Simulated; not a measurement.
**TiCd: one input, then a changed one**

The cell is COD entry 1525204, as deposited and not checked against the literature; nothing was relaxed.

First run: DFT, PBE, all-electron LAPW, scalar-relativistic.

Command: `dft run input.yaml --threads 1 --pin off --max-ram 4096MiB --backend cpu --events-out ev --progress --plain --runs-dir out` The run took 100 s on 1 thread of Arm Neoverse V1, on a shared host, peak memory 0.59 GiB.

```yaml
crystal:
  lattice:
    - [2.904, 0.0, 0.0]
    - [0.0, 2.904, 0.0]
    - [0.0, 0.0, 8.954]
  atoms:
    - { symbol: Ti, position: [0.0, 0.5, 0.608] }
    - { symbol: Ti, position: [0.5, 0.0, 0.392] }
    - { symbol: Cd, position: [0.0, 0.5, 0.13] }
    - { symbol: Cd, position: [0.5, 0.0, 0.87] }
kpoints:
  mp_grid: { grid: [11, 11, 4] }
  band_path:
    path:
      - [0.0, 0.0, 0.0]
      - [0.0, 0.5, 0.0]
      - [0.5, 0.5, 0.0]
      - [0.0, 0.0, 0.0]
      - [0.0, 0.0, 0.5]
      - [0.0, 0.5, 0.5]
      - [0.5, 0.5, 0.5]
      - [0.0, 0.0, 0.5]
      - [0.0, 0.5, 0.0]
    npoints: 14
scf:
  occupations: { method: fermi_dirac, width: 0.08 }
hamiltonian:
  xc: pbe
  pseudopotentials: { kind: all_electron, lapw: { basis_error: 0.001 } }
output:
  forces: true
  stress: true
  eigenvalues: true
  fatbands: true
  populations: true
  dos: { projected: true, de: 0.2, e_range: [-14, 8] }
```

Result: converged; pressure 1.42 GPa; largest force 0.284 eV/Å; no gap on the k mesh; 11 SCF iterations.

The input is then changed:

```diff
@@ -25,13 +25,14 @@
 scf:
   occupations: { method: fermi_dirac, width: 0.08 }
+  mixing: { preconditioner: none }
+  convergence: { dr2_threshold: 1.0e-08 }
 hamiltonian:
   xc: pbe
   pseudopotentials: { kind: all_electron, lapw: { basis_error: 0.001 } }
+  dispersion: d4
 output:
   forces: true
   stress: true
   eigenvalues: true
-  fatbands: true
   populations: true
-  dos: { projected: true, de: 0.2, e_range: [-14, 8] }
```

Predict the outcome of the changed run.

It converged; pressure -1.10 GPa; largest force 0.269 eV/Å; no gap on the k mesh; 10 SCF iterations.
